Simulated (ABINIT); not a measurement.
Crystal: LiO.

```xyz
2
Lattice="2.6716 0.0000 0.0000 0.0000 2.6716 0.0000 0.0000 0.0000 2.1319" Properties=species:S:1:pos:R:3 pbc="T T T"
O     1.3358    1.3358    1.0659
Li    0.0000    0.0000    0.0000
```

The cell comes from a database or a generator and needn't be the stable form of this composition.

* Program: ABINIT 10.8.3 (patched build)
* Task: relaxation of cell and atoms
* Functional: r2SCAN
* Potentials or basis: JTH PAW PBE v2.0
* Cutoff: 762 eV
* k mesh: 8 × 8 × 10
* Occupations: fermi-dirac, width 0.05 eV
* Spin: no spin polarisation

At the start: pressure -4.4 GPa; volume 7.61 Å³/atom.

Task: Where does the relaxation end?

Result: Over 8 steps the energy falls by 5.2 meV/atom and the volume is 7.27 Å³/atom (-4.4 %); space group P4/mmm (No. 123, to 0.05 Å).

The path:
| step | energy change (eV) | largest force (eV/Å) | pressure (GPa) | volume (Å³) |
| --- | --- | --- | --- | --- |
| 1 | 0.0000 | 0.0000 | -4.43 | 15.22 |
| 2 | -0.0052 | 0.0000 | -3.19 | 15.01 |
| 3 | -0.0104 | 0.0000 | 0.32 | 14.50 |
| 4 | -0.0104 | 0.0000 | 0.06 | 14.54 |
| 5 | -0.0104 | 0.0000 | -0.02 | 14.55 |
| 6 | -0.0105 | 0.0000 | -0.05 | 14.55 |
| 7 | -0.0105 | 0.0000 | -0.02 | 14.55 |
| 8 | -0.0105 | 0.0000 | -0.01 | 14.55 |

Final structure:
```yaml
crystal:
  lattice:
    - [2.62101, 0.00000, 0.00000]
    - [0.00000, 2.62101, 0.00000]
    - [0.00000, 0.00000, 2.11750]
  atoms:
    - { symbol: O, position: [0.50000, 0.50000, 0.50000] }
    - { symbol: Li, position: [0.00000, 0.00000, 0.00000] }
```

Caveat: the PAW data sets were made with another functional, which shifts forces and pressure a little; an odd number of electrons without spin polarisation forces a metal; a magnetic or distorted state may lie lower.

A run of the r2SCAN cell relaxation behind this (2 atoms in its input) took 4.7 min on one thread of Arm Neoverse V2. Command: `abinit run.abi > log 2>&1`. The host was shared with other jobs.
